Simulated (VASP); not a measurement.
# Al3GaN4: single point with PBE

The system is Al3GaN4.

```
CELL_PARAMETERS angstrom
-4.40144 4.40144 0.00000
0.00000 4.40144 -4.40144
-4.40144 0.00000 -4.40144
ATOMIC_POSITIONS crystal
Al 0.50000 0.00000 0.00000
Al 0.00000 0.50000 0.50000
Al 0.50000 0.50000 0.00000
Al 0.00000 0.00000 0.50000
Al 0.00000 0.50000 0.00000
Al 0.50000 0.00000 0.50000
Ga 0.50000 0.50000 0.50000
Ga 0.00000 0.00000 0.00000
N 0.62792 0.11625 0.62792
N 0.12792 0.61625 0.12792
N 0.62792 0.62792 0.62792
N 0.12792 0.12792 0.12792
N 0.11625 0.62792 0.62792
N 0.61625 0.12792 0.12792
N 0.62792 0.62792 0.11625
N 0.12792 0.12792 0.61625
```

The cell comes from a database or a generator and needn't be the stable form of this composition.

The cell isn't the ideal one: the relaxed cell repeated 2 times, on the trajectory's mesh.

| Property | Result |
| --- | --- |
| Program | VASP 6.6.1 |
| Task | single point |
| Functional | PBE |
| Potentials or basis | VASP PAW PBE potentials, release 64 (Al, Ga_d, N) |
| Cutoff | 520 eV |
| k mesh | 2 × 2 × 2, shifted |
| Occupations | gaussian, width 0.1 eV |
| Spin | no spin polarisation |
| Dipole correction | no |
| Further INCAR settings | LREAL = Auto; ALGO = Normal; EDIFF = 1e-06; NBANDS = 56; ISYM = 0 |

```yaml
Pressure: 4.9 GPa
Largest_force: 0.039 eV/Å
Band_gap_on_the_k_mesh: 4.24 eV
```

Forces in eV/Å, atoms in the order of the input:
```
Al   0.000  0.000  0.000
Al   0.000  0.000  0.000
Al   0.000  0.000  0.000
Al   0.000  0.000  0.000
Al   0.000  0.000  0.000
Al   0.000  0.000  0.000
Ga   0.000  0.000  0.000
Ga   0.000  0.000  0.000
N   -0.022 -0.022  0.022
N   -0.022 -0.022  0.022
N   -0.022  0.022 -0.022
N   -0.022  0.022 -0.022
N    0.022 -0.022 -0.022
N    0.022 -0.022 -0.022
N    0.022  0.022  0.022
N    0.022  0.022  0.022
```

Levels at points of the mesh, in eV from the valence-band top:
```tsv
k point	band 39	band 40	band 41	band 42	band 43	band 44	band 45	band 46
(0.25, 0.25, 0.25)	-0.34	-0.34	0.00	0.00	4.24	4.32	4.32	4.64
```

It took 3.5 min on 1 thread of Intel(R) Xeon(R) Platinum 8488C (Sapphire Rapids), with other jobs on the host, peak memory 0.36 GiB.

Caveat: the k mesh is coarse (spacing up to 0.62 Å⁻¹), so the values aren't converged. A k mesh can miss the band edges.
